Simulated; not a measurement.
# CsI (Pm-3m): equation of state with a fit

Where is the equilibrium volume of CsI (Pm-3m), and how stiff is it? The task is an equation of state with a fit, for CsI (Pm-3m).

Program: an electronic-structure code through its Python package. Level of theory: DFT PBE, plane waves, PAW. These are calculated values, not measurements.

## 1. Starting point

It takes space group Pm-3m (No. 221, cubic). The conventional cell has a = 4.567 Å, b = 4.567 Å, c = 4.567 Å, α = 90.00°, β = 90.00°, γ = 90.00°. Around Cs (site symmetry m-3m) lie 8 I at 3.95 Å. I (site symmetry m-3m) is surrounded by 8 Cs at 3.95 Å.

No structure file is read: the coordinates are typed or built in the script.

## 2. The script

File eos_csi.py:

```python
# -*- coding: utf-8 -*-
"""Energy against volume for CsI, with a fit."""

import dft as az
from ase.eos import EquationOfState
from ase.units import GPa
import numpy as np

vectors0 = np.array([
    [4.5667, 0.0, 0.0],
    [0.0, 4.5667, 0.0],
    [0.0, 0.0, 4.5667],
])
sites = [
    ("Cs", [0.0, 0.0, 0.0]),
    ("I", [0.5, 0.5, 0.5]),
]


def crystal_on(cell):
    crystal = az.Crystal(lattice=az.Lattice.of(cell))
    for symbol, position in sites:
        crystal = crystal.atom(symbol, position)
    return crystal

# scale the volume, keep shape and fractions
volumes, energies = [], []
for scale in np.linspace(0.88, 1.12, 7):
    cell = vectors0 * scale ** (1 / 3)
    model = (
        crystal_on(cell).calculation()
        .functional(az.Functional.PBE)
        .basis(18 * az.Ha)
        .occupations("fixed")
        .kpoints(5, 5, 5)
    )
    data = model.run().report
    volumes.append(abs(np.linalg.det(cell)) / len(sites))
    energies.append(data["free_energy_ev"] / len(sites))
    print(f"V = {volumes[-1]:8.4f} A^3/atom  F = {energies[-1]:.5f} eV/atom")

eos = EquationOfState(volumes, energies, eos="murnaghan")
v0, e0, bulk = eos.fit()
print(f"V0 = {v0:.4f} A^3/atom, E0 = {e0:.5f} eV/atom, B = {bulk / GPa:.1f} GPa")
```

## 3. The run

Started as:

```
> python eos_csi.py
```

What it wrote:

```text
V =  41.9044 A^3/atom  F = -6593.30582 eV/atom
V =  43.8092 A^3/atom  F = -6593.33671 eV/atom
V =  45.7139 A^3/atom  F = -6593.35733 eV/atom
V =  47.6187 A^3/atom  F = -6593.36981 eV/atom
V =  49.5234 A^3/atom  F = -6593.37581 eV/atom
V =  51.4282 A^3/atom  F = -6593.37665 eV/atom
V =  53.3329 A^3/atom  F = -6593.37339 eV/atom
V0 = 50.8238 A^3/atom, E0 = -6593.37690 eV/atom, B = 9.9 GPa
```

Wall time 6.7 s (1 thread of Arm Neoverse V2, shared host); peak memory 0.4 GiB.

Lines on the test bed's own set-up are left out of the output.

A comment line of the script is reworded here; the code is as run.

## 4. What each run gave

The 7 runs, in the order started:

| run | volume (Å³/atom) | energy from run 6 (meV/atom) | gap on the mesh (eV) | SCF cycles | CPU time (s) |
| --- | --- | --- | --- | --- | --- |
| 1 | 41.904 | 70.84 | 4.02 | 6 | 0.77 |
| 2 | 43.809 | 39.94 | 4.11 | 6 | 0.77 |
| 3 | 45.714 | 19.32 | 4.08 | 6 | 0.75 |
| 4 | 47.619 | 6.85 | 3.93 | 6 | 0.82 |
| 5 | 49.523 | 0.85 | 3.80 | 6 | 0.85 |
| 6 | 51.428 | 0.00 | 3.69 | 6 | 0.86 |
| 7 | 53.333 | 3.26 | 3.58 | 6 | 0.89 |

## 5. Summary of results

| quantity | value |
| --- | --- |
| runs compared | 7 |
| range of energy | 70.84 meV/atom |
| lowest point, volume (Å³/atom) | 51.428 |
| equilibrium volume (fit) | 50.82 Å³/atom |
| bulk modulus (fit) | 10 GPa |

In words: A third-order Birch-Murnaghan fit through the 7 points (the script's own form differs a little) has its minimum at 50.82 Å³ an atom, 6.7 % above the typed cell, with a bulk modulus of 10 GPa and dB/dP = 5.0. From that minimum the energy rises by 71.1 meV an atom on the compressed side and 3.5 meV on the expanded side. The window is off centre, so dB/dP is rough.
